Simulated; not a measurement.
**KNi2S2: relaxation of cell and atoms with RPBE+D3(BJ)**

KNi2S2:

```
CELL_PARAMETERS angstrom
-1.89550 1.89550 6.41450
1.89550 -1.89550 6.41450
1.89550 1.89550 -6.41450
ATOMIC_POSITIONS crystal
Ni 0.25000 0.75000 0.50000
Ni 0.75000 0.25000 0.50000
K 0.00000 0.00000 0.00000
S 0.64000 0.64000 0.00000
S 0.36000 0.36000 0.00000
```

```json
{
  "Program": "unnamed code",
  "Task": "relaxation of cell and atoms",
  "Functional": "RPBE",
  "Dispersion": "D3(BJ)",
  "Potentials or basis": "built-in PAW",
  "Cutoff": "420 eV (not typed: the program's choice for these potentials)",
  "k mesh": "10 × 10 × 10",
  "Occupations": "fermi-dirac, width 0.05 eV",
  "Spin": "collinear spin, ferromagnetic start",
  "Starting moments": "[1.0, 1.0, 0.0, 0.0, 0.0] μB"
}
```

| Quantity | Value |
| --- | --- |
| Relaxed volume | 13.82 Å³/atom |
| Relaxed cell | a = 5.856 Å, b = 5.856 Å, c = 5.856 Å, α = 143.97°, β = 143.97°, γ = 51.88° |
| Space group after relaxing (to 0.05 Å) | I4/mmm (No. 139) |
| Energy gained by relaxing | 298.9 meV/atom |
| Ionic steps | 8 |
| Pressure after relaxing | 0.0 GPa |
| Largest force after relaxing | 0.004 eV/Å |
| Net moment | 0.00 μB per cell |
| Absolute moment | 0.00 μB per cell |

Forces in eV/Å, atoms in the order of the input:
```
Ni   0.000  0.000  0.000
Ni   0.000  0.000  0.000
K    0.000  0.000  0.000
S    0.000  0.000  0.004
S    0.000  0.000 -0.004
```

Step by step:
```
step  energy change (eV)  largest force (eV/Å)  volume (Å³)
   1              0.0000                0.9503        92.19
   2             -0.9056                1.0105        80.51
   3             -1.3232                0.7660        70.18
   4             -1.4313                0.5588        68.10
   5             -1.4952                0.2306        69.30
   6             -1.5006                0.0565        68.92
   7             -1.5009                0.0033        69.09
   8             -1.4947                0.0038        69.09
```

Final structure:
```xyz
5
Lattice="-1.8111 1.8111 5.2659 1.8111 -1.8111 5.2659 1.8111 1.8111 -5.2659" Properties=species:S:1:pos:R:3 pbc="T T T"
Ni    1.8111    0.0000    2.6329
Ni    0.0000    1.8111    2.6329
K     0.0000    0.0000    0.0000
S     0.0000    0.0000    6.6855
S     0.0000    0.0000    3.8463
```

Run time: 120 s on 2 threads of Intel(R) Xeon(R) 6975P-C (Granite Rapids), on a shared host, peak memory 0.78 GiB.

Caveat: the volume moved by over 15 %; the magnetic or orbital state may not be the lowest; the plane-wave basis is chosen anew once the cell has moved, so the energies of steps on either side of that aren't comparable; the volume moved by -25 % from the deposited cell, more than functionals usually miss; the PAW data sets come from PBE, with cores solved anew for the run's functional, which leaves a small shift of forces and pressure; the starting moments weren't kept.
